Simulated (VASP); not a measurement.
# AgBr: forms and broadenings of the independent-particle spectrum

AgBr, Fm-3m (no. 225), 2 atoms in the cell. PBE, independent-particle dielectric function; PAW potentials Ag, Br (PBE set).

## Input

INCAR.step1:
```
EDIFF = 1E-8
ENCUT = 290
ISMEAR = 0
KPAR = 4
LASPH = T
LCHARG = F
LEPSILON = T
LWAVE = F
PREC = Accurate
SIGMA = 0.02
```

INCAR.step2, as INCAR.step1 but for:
```
- LEPSILON = T
- LWAVE = F
+ LWAVE = T
+ NBANDS = 41
```

INCAR.step3:
```
ALGO = None
CSHIFT = 0.1
EDIFF = 1E-7
ENCUT = 290
ISMEAR = 0
ISTART = 1
KPAR = 4
LASPH = T
LCHARG = F
LOPTICS = T
LWAVE = F
NBANDS = 41
NEDOS = 2000
NELM = 1
PREC = Accurate
SIGMA = 0.02
```

INCAR.step4, as INCAR.step3 but for:
```
+ LNABLA = T
```

INCAR.step5, as INCAR.step4 but for:
```
- LNABLA = T
+ IPEAD = 3
+ LPEAD = T
```

INCAR.step6, as INCAR.step5 but for:
```
- IPEAD = 3
+ IPEAD = 2
```

INCAR.step7 changes the same tag again: IPEAD = 4.

INCAR.step8, as INCAR.step7 but for:
```
- CSHIFT = 0.1
- IPEAD = 4
- LPEAD = T
+ CSHIFT = 0.5
```

INCAR.step9, as INCAR.step8 but for:
```
- CSHIFT = 0.5
+ CSHIFT = 0.05
```

INCAR.step10 changes the same tag again: CSHIFT = 0.2.

INCAR.step11, as INCAR.step10 but for:
```
- CSHIFT = 0.2
- ISMEAR = 0
+ CSHIFT = 0.1
+ ISMEAR = -5
```

INCAR.step12, as INCAR.step11 but for:
```
- ISMEAR = -5
- SIGMA = 0.02
+ ISMEAR = 0
+ SIGMA = 0.2
```

INCAR.step13, as INCAR.step12 but for:
```
- SIGMA = 0.2
+ OMEGAMAX = 12
+ SIGMA = 0.02
```

INCAR.step14, as INCAR.step13 but for:
```
- OMEGAMAX = 12
+ OMEGAMAX = 60
```

KPOINTS:
```
k-points
0
Gamma
  12 12 12
```

POSCAR:
```
AgBr
1.0
    0.0000000000      2.8701500000      2.8701500000
    2.8701500000      0.0000000000      2.8701500000
    2.8701500000      2.8701500000      0.0000000000
Ag Br
1 1
Direct
    0.0000000000      0.0000000000      0.0000000000
    0.5000000000      0.5000000000      0.5000000000
```

Commands (each step's output is kept before the next begins):
```
cat potpaw_PBE.64/Ag/POTCAR potpaw_PBE.64/Br/POTCAR > POTCAR
cp INCAR.step1 INCAR
mpirun -np 4 vasp_std > vasp.out
rm WAVECAR CHG
cp INCAR.step2 INCAR
mpirun -np 4 vasp_std > vasp.out
cp INCAR.step3 INCAR
mpirun -np 4 vasp_std > vasp.out
cp INCAR.step4 INCAR
mpirun -np 4 vasp_std > vasp.out
cp INCAR.step5 INCAR
mpirun -np 4 vasp_std > vasp.out
cp INCAR.step6 INCAR
mpirun -np 4 vasp_std > vasp.out
cp INCAR.step7 INCAR
mpirun -np 4 vasp_std > vasp.out
cp INCAR.step8 INCAR
mpirun -np 4 vasp_std > vasp.out
cp INCAR.step9 INCAR
mpirun -np 4 vasp_std > vasp.out
cp INCAR.step10 INCAR
mpirun -np 4 vasp_std > vasp.out
cp INCAR.step11 INCAR
mpirun -np 4 vasp_std > vasp.out
cp INCAR.step12 INCAR
mpirun -np 4 vasp_std > vasp.out
cp INCAR.step13 INCAR
mpirun -np 4 vasp_std > vasp.out
cp INCAR.step14 INCAR
mpirun -np 4 vasp_std > vasp.out
```

## Result

- Direct gap on the mesh (eV): 2.60
- Gap on the mesh (eV): 0.66
- Bands: 41

One ground state, settings moved in the last step alone:

| Settings | ε at zero frequency | Mean energy of the absorption, weighted by Im ε (eV) | Time (s) |
|---|---|---|---|
| longitudinal form, CSHIFT 0.1 | 6.30 | 6.73 | 4 |
| transversal form (LNABLA) | 6.28 | 6.74 | 4 |
| finite differences (LPEAD), order 3 | 6.30 | 6.73 | 8 |
| finite differences (LPEAD), order 2 | 6.28 | 6.74 | 7 |
| finite differences (LPEAD), order 4 | 6.30 | 6.73 | 9 |
| CSHIFT 0.5 | 6.25 | 6.71 | 4 |
| CSHIFT 0.2 | 6.29 | 6.72 | 4 |
| tetrahedron method | 6.24 | 6.78 | 4 |
| SIGMA 0.2 | 6.30 | 6.73 | 5 |
| OMEGAMAX 12, which cuts the spectrum short | 5.75 | 6.70 | 4 |
| OMEGAMAX 60 | 6.30 | 6.73 | 3 |

The mean energy covers the spectrum up to 12 eV.

On the same mesh, density-functional perturbation theory with local fields gives ε = 6.09.

VASP 6.6.1 took 165 s on 4 cores (Intel Xeon Platinum 8259CL @ 2.50GHz (Skylake/Cascade Lake)), a shared host.
